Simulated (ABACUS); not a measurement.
# CuO (Tenorite) (Cc) in ABACUS: notebook

One crystal, CuO (Tenorite), is run at these levels: PBE; tasks: single point.

Program: ABACUS 3.10.1. These are calculated values, not measurements. Logs are shortened: lines on timing, memory, paths and dates and some standing lists are left out, and cuts for length are marked.

**1. The structure**

The structure is monoclinic, space group Cc (No. 9). Conventional cell: a = 4.689 Å, b = 3.427 Å, c = 5.132 Å, α = 90.00°, β = 99.65°, γ = 90.00°. Around Cu (site symmetry 1) lie 4 O at 1.91 to 2.02 Å. O (site symmetry 1) is surrounded by 4 Cu at 1.91 to 2.02 Å.

**2. Single point, PBE**

run_abacus.py

```python
"""ABACUS run from a structure file: ASE reads it, the script writes STRU, KPT and INPUT."""
import re
import subprocess
from ase.io import read
from ase.units import Bohr

atoms = read("CuO.cif")
atoms = atoms[(-atoms.numbers).argsort(kind="stable")]  # ABACUS lists atoms element by element
pseudo = {'Cu': 'Cu_ONCV_PBE-1.2.upf', 'O': 'O_ONCV_PBE-1.2.upf'}
orbital = {}
magmoms = None
kmesh = [7, 7, 4]
params = {
    'suffix': 'CuO',
    'calculation': 'scf',
    'basis_type': 'pw',
    'pseudo_dir': './',
    'symmetry': 1,
    'dft_functional': 'pbe',
    'ecutwfc': 92,
    'pseudo_rcut': 7,
    'nspin': 1,
    'nbands': 30,
    'ks_solver': 'dav',
    'smearing_method': 'fd',
    'smearing_sigma': 0.00367493,
    'scf_thr': 1e-08,
    'scf_nmax': 100,
    'mixing_type': 'broyden',
    'mixing_beta': 0.7,
    'cal_force': 1,
    'cal_stress': 1,
    'out_chg': 1,
    'out_pot': 2,
    'out_elf': 1,
}

symbols = atoms.get_chemical_symbols()
elements = list(dict.fromkeys(symbols))
lines = ["ATOMIC_SPECIES"] + [f"{e} {atoms.get_masses()[symbols.index(e)]:.4f} {pseudo[e]}" for e in elements]
if orbital:
    lines += ["", "NUMERICAL_ORBITAL"] + [orbital[e] for e in elements]
lines += ["", "LATTICE_CONSTANT", f"{1 / Bohr:.10f}", "", "LATTICE_VECTORS"]
lines += [" ".join(f"{x:.10f}" for x in v) for v in atoms.cell]
lines += ["", "ATOMIC_POSITIONS", "Direct"]
for e in elements:
    lines += ["", e, "0.0", str(symbols.count(e))]
    for i, p in enumerate(atoms.get_scaled_positions(wrap=False)):
        if symbols[i] == e:
            mag = "" if magmoms is None else " mag " + " ".join(str(x) for x in (magmoms[i] if isinstance(magmoms[i], list) else [magmoms[i]]))
            lines.append(" ".join(f"{x:.10f}" for x in p) + " 1 1 1" + mag)
open("STRU", "w").write("\n".join(lines) + "\n")
open("KPT", "w").write("K_POINTS\n0\nGamma\n%d %d %d 0 0 0\n" % tuple(kmesh))
open("INPUT", "w").write("INPUT_PARAMETERS\n" + "".join(f"{k:<20s}{v}\n" for k, v in params.items()))

done = subprocess.run(['mpirun', '-np', '4', 'abacus'])
if done.returncode:
    raise SystemExit(done.returncode)
log = open("OUT.CuO/running_scf.log").read()
print("final energy (eV):", re.findall(r"FINAL_ETOT_IS (\S+)", log))
```

CuO.cif

```cif
data_CuO
_cell_length_a 2.90398402
_cell_length_b 2.90398402
_cell_length_c 5.13210000
_cell_angle_alpha 97.78081912
_cell_angle_beta 97.78081912
_cell_angle_gamma 72.31643215
_space_group_name_H-M_alt 'P1'
_space_group_name_Hall 'P 1'
_space_group_IT_number 1
loop_
_space_group_symop_operation_xyz
'x,y,z'
loop_
_atom_site_label
_atom_site_type_symbol
_atom_site_symmetry_multiplicity
_atom_site_Wyckoff_symbol
_atom_site_fract_x
_atom_site_fract_y
_atom_site_fract_z
_atom_site_occupancy
Cu1 Cu 1 a 0.4968000000 0.0032000000 0.5000000000 1
Cu2 Cu 1 a 0.0032000000 0.4968000000 0.0000000000 1
O1 O 1 a 0.4056000000 0.5714000000 0.7537000000 1
O2 O 1 a 0.5714000000 0.4056000000 0.2537000000 1
```

Potentials or basis: SG15 ONCV 1.2 PBE, plane waves.

The run is started by

```sh
OMP_NUM_THREADS=1 python run_abacus.py > log
```

running log:

```text
ABACUS v3.10.1

               Atomic-orbital Based Ab-initio Computation at UStc

 ------------------------------------------------------------------------------------

 READING GENERAL INFORMATION
                           global_out_dir = OUT.CuO/
                           global_in_card = INPUT
                               pseudo_dir = ./
                              orbital_dir =
                                    DSIZE = 4
                                    GSIZE = 1

 READING UNITCELL INFORMATION
                                    ntype = 2
                  lattice constant (Bohr) = 1.88973
              lattice constant (Angstrom) = 1

 READING ATOM TYPE 1
                               atom label = Cu
                      L=0, number of zeta = 1
                      L=1, number of zeta = 1
                      L=2, number of zeta = 1
             number of atom for this type = 2

 READING ATOM TYPE 2
                               atom label = O
                      L=0, number of zeta = 1
                      L=1, number of zeta = 1
                      L=2, number of zeta = 1
             number of atom for this type = 2

                        TOTAL ATOM NUMBER = 4
DIRECT COORDINATES
    atom                   x                   y                   z     mag                  vx                  vy                  vz
taud_Cu1            0.4968000000        0.0032000000        0.5000000000  0.0000        0.0000000000        0.0000000000        0.0000000000
taud_Cu2            0.0032000000        0.4968000000        0.0000000000  0.0000        0.0000000000        0.0000000000        0.0000000000
taud_O1            0.4056000000        0.5714000000        0.7537000000  0.0000        0.0000000000        0.0000000000        0.0000000000
taud_O2            0.5714000000        0.4056000000        0.2537000000  0.0000        0.0000000000        0.0000000000        0.0000000000

                          Volume (Bohr^3) = 274.325
                             Volume (A^3) = 40.6507

 Lattice vectors: (Cartesian coordinate: in unit of a_0)
             +2.90398                  +0                  +0
            +0.882114            +2.76677                  +0
            -0.694804           -0.507742            +5.05944
 Reciprocal vectors: (Cartesian coordinate: in unit of 2 pi/a_0)
            +0.344355           -0.109789          +0.0362717
                   -0           +0.361433          +0.0362717
                   +0                  -0            +0.19765
 The esolver type has been set to : ksdft_pw

                PAO radial cut off (Bohr) = 7

 Read in pseudopotential file is Cu_ONCV_PBE-1.2.upf
                     pseudopotential type = NC
          exchange-correlation functional = PBE
                 nonlocal core correction = 0
                        valence electrons = 19
                                     lmax = 2
                           number of zeta = 0
[... 7 lines left out ...]
                PAO radial cut off (Bohr) = 7

 Read in pseudopotential file is O_ONCV_PBE-1.2.upf
                     pseudopotential type = NC
          exchange-correlation functional = PBE
[... 176 lines left out ...]
 Cu non-local projectors:
 projector 1 L=0
 projector 2 L=0
 projector 3 L=1
 projector 4 L=1
 projector 5 L=2
 projector 6 L=2
 O non-local projectors:
 projector 1 L=0
 projector 2 L=0
 projector 3 L=1
 projector 4 L=1
      TOTAL NUMBER OF NONLOCAL PROJECTORS = 52

 Init Non-Local PseudoPotential table :
 Init Non-Local-Pseudopotential done.

                                     npwx = 1055

 -------------------------------------------
 SELF-CONSISTENT
 -------------------------------------------
                                 init_chg = atomic

 PW ALGORITHM --------------- ION=   1  ELEC=   1--------------------------------
 Notice: Threshold on eigenvalues was too large.
 hsover_error=0.5 > DRHO=0.436591
 Origin diag ethr = 0.01
 New diag ethr = 0.000873182

 Density error is 0.434151179673
                          Error Threshold = 0.000873181798352
----------------------------------------------------------
     Energy           Rydberg                 eV
----------------------------------------------------------
 E_KohnSham     -793.9959340892      -10802.8688924455
 E_Harris       -792.8519254964      -10787.3038570222
 E_Fermi        0.8621686866         11.7304067749
----------------------------------------------------------
[... 75 lines left out ...]
 Density error is 1.43979319901e-09
                          Error Threshold = 5.48110243806e-11
----------------------------------------------------------
     Energy           Rydberg                 eV
----------------------------------------------------------
 E_KohnSham     -794.1762101189      -10805.3216736627
 E_KS(sigma->0) -794.1755493760      -10805.3126837943
 E_Harris       -794.1761991599      -10805.3215245577
 E_band         -61.2822515389       -833.7878071977
 E_one_elec     -475.5646685206      -6470.3892593618
 E_Hartree      261.6830318667       3560.3803033033
 E_xc           -83.6748650958       -1138.4549446848
 E_Ewald        -496.6183868834      -6756.8397931825
 E_entropy(-TS) -0.0013214858        -0.0179797368
 E_descf        0.0000000000         0.0000000000
 E_exx          0.0000000000         0.0000000000
 E_Fermi        0.9257444380         12.5953992492
----------------------------------------------------------

 charge density convergence is achieved
 final etot is -10805.321674 eV
 EFERMI = 12.595399249 eV
The vacuum level is 10.635434647 eV

 STATE ENERGY(eV) AND OCCUPATIONS    NSPIN == 1
 1/60 kpoint (Cartesian) = 0.0000 0.0000 0.0000 (1027 pws)
       1       -99.9329      0.0102041
       2       -99.9322      0.0102041
       3       -57.4961      0.0102041
       4       -57.4959      0.0102041
       5       -57.4558      0.0102041
       6       -57.4474      0.0102041
[... 182 lines left out ...]
      29        21.2495    2.76712e-77
      30        22.4347    1.40547e-87

[... levels at 54 further k points ...]

------------------------------------------------------------------------------------------
 TOTAL-FORCE (eV/Angstrom)
------------------------------------------------------------------------------------------
                       Cu1        -0.3014772479        -0.6622101135         0.2454970643
                       Cu2        -0.7224964608        -0.0860792057         0.2454970643
                        O1         0.6863854870         0.1354941669        -0.2454970643
                        O2         0.3375882216         0.6127951523        -0.2454970643
------------------------------------------------------------------------------------------

----------------------------------------------------------------
 TOTAL-STRESS (KBAR)
----------------------------------------------------------------
        59.4534504873        -4.3540818279       -13.3403290192
        -4.3540818279        62.2298284396        -9.7487129185
       -13.3403290192        -9.7487129184        51.7351791682
----------------------------------------------------------------
 TOTAL-PRESSURE: 57.806153 KBAR

 --------------------------------------------
 !FINAL_ETOT_IS -10805.3216736626745842 eV
 --------------------------------------------
```

STRU:

```text
ATOMIC_SPECIES
Cu 63.5460 Cu_ONCV_PBE-1.2.upf
O 15.9990 O_ONCV_PBE-1.2.upf

LATTICE_CONSTANT
1.8897261258

LATTICE_VECTORS
2.9039840200 0.0000000000 0.0000000000
0.8821136915 2.7667668177 0.0000000000
-0.6948036756 -0.5077417174 5.0594363926

ATOMIC_POSITIONS
Direct

Cu
0.0
2
0.4968000000 0.0032000000 0.5000000000 1 1 1
0.0032000000 0.4968000000 0.0000000000 1 1 1

O
0.0
2
0.4056000000 0.5714000000 0.7537000000 1 1 1
0.5714000000 0.4056000000 0.2537000000 1 1 1
```

It took 58 s on 4 MPI ranks of Intel Xeon Platinum 8259CL at 2.50GHz (Skylake/Cascade Lake), shared host; peak memory 0.4 GiB.

What came out:

```
Free energy            : -10805.3217 eV
Pressure               : 5.8 GPa
Largest force          : 0.768 eV/Å
Band gap on the k mesh : none (metal or under the smearing width)
```

Forces on the atoms (eV/Å):
```
Cu  -0.301 -0.662  0.245
Cu  -0.722 -0.086  0.245
O    0.686  0.135 -0.245
O    0.338  0.613 -0.245
```

Levels at points of the mesh, in eV from the Fermi level:
```
           k point  band 21  band 22  band 23  band 24  band 25  band 26  band 27  band 28  band 29  band 30
(0.00, 0.00, 0.00)    -2.25    -2.15    -2.07    -1.58     0.22     0.91     1.74     6.11     8.17    13.44
(0.00, 0.00, 0.50)    -2.16    -2.16    -1.41    -1.41     0.24     0.24     3.96     3.96    11.75    11.75
```

Caveat: the run has no spin polarisation; semilocal functionals often make such compounds metallic where correlation or magnetic order opens a gap, which also shifts bond lengths. With open d or f shells a metallic result of PBE can be an artefact of self-interaction; +U or a hybrid may open a gap.

**3. Single point, PBE**

run_abacus.py: that of step 2 with these lines changed.

```diff
@@ -8,3 +8,3 @@
 atoms = atoms[(-atoms.numbers).argsort(kind="stable")]  # ABACUS lists atoms element by element
-pseudo = {'Cu': 'Cu_ONCV_PBE-1.2.upf', 'O': 'O_ONCV_PBE-1.2.upf'}
+pseudo = {'Cu': '29_Cu_19_1.7_1.9_pbe_n_v1.0.upf', 'O': '08_O_6_1.2_1.4_pbe_n_v1.0.upf'}
 orbital = {}
@@ -32,5 +32,3 @@
     'cal_stress': 1,
-    'out_chg': 1,
-    'out_pot': 2,
-    'out_elf': 1,
+    'kpar': 4,
 }
```

CuO.cif is that of step 2.

Potentials or basis: SPMS ONCV 1.0 PBE, plane waves.

The run is started by

```sh
OMP_NUM_THREADS=1 python run_abacus.py > log
```

Run time: 44 s. Hardware: 4 MPI ranks of Intel Xeon Platinum 8259CL at 2.50GHz (Skylake/Cascade Lake), shared host; peak memory 0.52 GiB.

It converged, with:

* Free energy: -10833.9936 eV
* Pressure: 6.1 GPa
* Largest force: 0.774 eV/Å
* Band gap on the k mesh: none (metal or under the smearing width)

Forces in eV/Å, atoms in the order of the input:
```
Cu  -0.304 -0.667  0.249
Cu  -0.727 -0.087  0.249
O    0.709  0.112 -0.249
O    0.322  0.642 -0.249
```

Stress tensor (GPa, compression positive):
```
 6.21 -0.62 -1.39
-0.62  6.61 -1.02
-1.39 -1.02  5.43
```

Levels at points of the mesh, in eV from the Fermi level:
```tsv
k point	band 21	band 22	band 23	band 24	band 25	band 26	band 27	band 28
(0.00, 0.00, 0.00)	-2.23	-2.11	-2.03	-1.56	0.21	0.90	1.65	5.97
(0.00, 0.00, 0.50)	-2.14	-2.14	-1.42	-1.42	0.23	0.23	3.86	3.86
```

Caveat: the run has no spin polarisation; semilocal functionals often make such compounds metallic where correlation or magnetic order opens a gap, which also shifts bond lengths. With open d or f shells a metallic result of PBE can be an artefact of self-interaction; +U or a hybrid may open a gap.
